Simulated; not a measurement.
## Trial inputs on Re

All trials start from this input:

```yaml
crystal:
  lattice:
    - [2.7653363785, 0.0, 0.0]
    - [-1.3826681893, 2.3948515538, 0.0]
    - [0.0, 0.0, 4.47357663]
  atoms:
    - { symbol: Re, position: [0.33333333, 0.66666667, 0.25] }
    - { symbol: Re, position: [0.66666667, 0.33333333, 0.75] }
basis:
  ecutwfc: 420
kpoints:
  mp_grid: { grid: [9, 9, 6] }
hamiltonian:
  xc: pbe
scf:
  occupations: { method: gaussian, width: 0.1 }
output:
  forces: true
  stress: true
  eigenvalues: true
```

Command:

```bash
dft run input.yaml --threads 1 --pin off --max-ram 1331MiB --backend cpu --events-out ev --progress --plain --runs-dir out
```

The run converges in 6 SCF iterations on 48 irreducible k-points: pressure 3.49 GPa, no gap.

Settings here are deliberately varied, not converged. Each trial's input is given as a difference from the reference's; energies are extrapolated to zero smearing where there is one, and pressure is positive in compression.

Problem. Trial 1:

```diff
 basis:
-  ecutwfc: 420
+  ecutwfc: "22 Ry"
 kpoints:
-  mp_grid: { grid: [9, 9, 6] }
+  mp_grid: { grid: [6, 6, 2] }
 scf:
-  occupations: { method: gaussian, width: 0.1 }
+  occupations: { method: fermi_dirac }
+  n_extra_bands: -2
+  mixing: { algorithm: msr1, beta: 0.38, preconditioner: kerker }
+  max_iter: 55
+relax:
+  adjacent_minimum: "off"
+  f_tol: 0.03
+  max_steps: 5
```

How does this run end?

Solution. The program refuses the input:

```text
Error: YAML parse error: error: line 17 column 18: invalid u64
```

Next try, with these keys changed back:

```diff
 scf:
-  n_extra_bands: -2
```

The relaxation ends after 1 step and 6 SCF iterations, 0.00 meV per atom in free energy under its start, at 14.81 Å³/atom: energy 203 meV per atom above the reference, pressure 3.99 GPa, no gap. It warns that the cutoff lies under the recommended one, 420 eV for these potentials; that the SCF threshold is loose for the stress.

Problem. Trial 2:

```diff
-basis:
-  ecutwfc: 420
+basis: {}
 kpoints:
-  mp_grid: { grid: [9, 9, 6] }
+  mp_grid: { grid: [3, 10, 1], shift: [0.5, 0.5, 0] }
 hamiltonian:
+  pseudopotentials: { kind: nc }
 scf:
+  algorithm: density_mixing
+  max_iter: 85
```

How does this run end?

Solution. The run converges in 6 SCF iterations on 15 irreducible k-points: at 980 eV, the cutoff that these potentials take when none is typed, pressure 5.20 GPa, largest force 0.447 eV/Å, no gap. It warns that the mesh lowers the symmetry.

Problem. Trial 3:

```diff
 basis:
-  ecutwfc: 420
+  ecutwfc: 560
 scf:
+  max_iter: 8
+  convergence: { dr2_threshold: "1e-19 eV" }
```

What does the program give?

Solution. The run stops unconverged after 8 SCF iterations:

```text
Error: did not converge after 8 iterations: dr2 = 3.83e-14 (threshold 1.00e-19), under the density mixer `msr1`, which `scf.mixing.algorithm: auto` chose by the deck's other keys (type `scf.mixing.algorithm: msr1` to keep it); raise `scf.max_iter`, which need not help a stalled SCF …
```

Next try, with these keys changed back:

```diff
 scf:
-  max_iter: 8
-  convergence: { dr2_threshold: "1e-19 eV" }
+  max_iter: 74
```

The run converges in 6 SCF iterations on 48 irreducible k-points: energy 3.17 meV per atom below the reference, pressure 3.47 GPa, no gap.

Problem. Trial 4:

```diff
 basis:
-  ecutwfc: 420
+  ecutwfc: "11 Ha"
```

What happens?

Solution. The run converges in 6 SCF iterations on 48 irreducible k-points: energy 117 meV per atom above the reference, pressure 3.37 GPa, no gap. It warns that the cutoff lies under the recommended one, 420 eV for these potentials.

Problem. Trial 5:

```diff
 basis:
-  ecutwfc: 420
+  ecutwfc: 580
 kpoints:
-  mp_grid: { grid: [9, 9, 6] }
+  mp_grid: { kspacing: 0.63 }
 scf:
+  max_iter: 300
+md:
+  timestep: 2.0
+  n_steps: 3
+  ensemble: npt
+  temperature: 600
+  initial_velocities: maxwell_boltzmann
+  seed: 31
```

How does this run end?

Solution. The program refuses the input:

```text
Error: YAML parse error: error: line 25 column 13: unknown variant `npt`, expected one of nve, nve_milne, nvt_langevin, nvt_nose_hoover, npt_langevin
```

Next try, with these keys changed back:

```diff
-md:
-  timestep: 2.0
-  n_steps: 3
-  ensemble: npt
-  temperature: 600
-  initial_velocities: maxwell_boltzmann
-  seed: 31
```

The run converges in 6 SCF iterations on 10 irreducible k-points: energy 21.6 meV per atom below the reference, pressure 1.17 GPa, no gap.

Problem. Trial 6:

```diff
 basis:
-  ecutwfc: 420
+  ecutwfc: "33 Ry"
+  precision: f64
```

What happens?

Solution. The run converges in 6 SCF iterations on 48 irreducible k-points: energy 1.42 meV per atom below the reference, pressure 3.47 GPa, no gap.

Timing: 8 of the runs behind this (inputs of 2 atoms; 1 unconverged or failed) lasted 1.3 to 3.8 s of wall time each (median 2.8 s), on one thread (processor not recorded). Of these: PBE relaxation, 1.3 s; PBE single point (6 runs), 1.4 to 3.6 s each. The times give a sense of scale, and aren't a controlled comparison. The program was a development build.
